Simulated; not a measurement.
## Deforming PtPb

```
CELL_PARAMETERS angstrom
4.25000 0.00000 0.00000
-2.12500 3.68061 0.00000
0.00000 0.00000 5.45600
ATOMIC_POSITIONS crystal
Pt 0.33333 0.66667 0.25000
Pt 0.66667 0.33333 0.75000
Pb 0.00000 0.00000 0.00000
Pb 0.00000 0.00000 0.50000
```

Atom numbers follow the list: Pt1, Pt2, Pb3, Pb4.

The cell comes from COD entry 1522617, which wasn't checked; take it as a given geometry. It is an old determination, and later ones may differ.

Spin–orbit coupling is left out, though it moves levels of the heavy atoms by tenths of an eV or more.

Computed with DFT, LDA, all-electron PAW with datasets made for the crystal, scalar-relativistic.

Settings: a Γ-centred 10×10×7 k mesh, Fermi–Dirac smearing of 0.05 eV, cutoff 280 eV (chosen by the program for this cell), no spin polarisation.

The unchanged cell is at 6.54 GPa.

In a metal, stresses and small energies carry noise from the k mesh.

x, y and z are the Cartesian axes of the cell as listed; fractional coordinates follow a strain, and an engineering shear is twice the off-diagonal strain component.

Q: With this change (equal xy, yz and zx engineering shear strains of -2 %), what becomes of the energy and stress and forces?

A: Energy change +1 meV/atom; stress change (xx, yy, zz, yz, xz, xy) 0.22, 0.12, 0.03, 0.12, 0.12, 0.56 GPa, compression positive; change of the force on Pt1 (-0.162, -0.003, -0.011) eV/Å.

Q: With this change (equal xy, yz and zx engineering shear strains of -1 %), what becomes of the energy and stress and forces?

A: Energy change under 1 meV/atom; stress change (xx, yy, zz, yz, xz, xy) 0.06, 0.03, 0.00, 0.03, 0.03, 0.27 GPa, compression positive; change of the force on Pt1 (-0.079, -0.001, -0.003) eV/Å.

Q: With this change (equal xy, yz and zx engineering shear strains of +1 %), what becomes of the energy and stress and forces?

A: Energy change under 1 meV/atom; stress change (xx, yy, zz, yz, xz, xy) 0.06, 0.03, 0.00, -0.02, -0.02, -0.26 GPa, compression positive; change of the force on Pt2 (-0.075, 0.001, 0.003) eV/Å.

With equal xy, yz and zx engineering shear strains of +2 %: energy change +1 meV/atom; stress change (xx, yy, zz, yz, xz, xy) 0.22, 0.12, 0.02, -0.07, -0.07, -0.51 GPa, compression positive; change of the force on Pt1 (0.146, -0.002, -0.013) eV/Å.

Time and hardware: 5 timed runs behind this (inputs of 4 atoms) needed 60 s to 6.4 min of wall time each (median 6 min), on one thread of Arm Neoverse V2 or Intel Xeon at 2.5 GHz (Skylake/Cascade Lake). Launch command: `dft run input.yaml --threads 1 --pin off --max-ram 4096MiB --backend cpu --events-out ev --progress --plain --runs-dir out`. The hosts were shared, so the times are rough. The program was a development build.
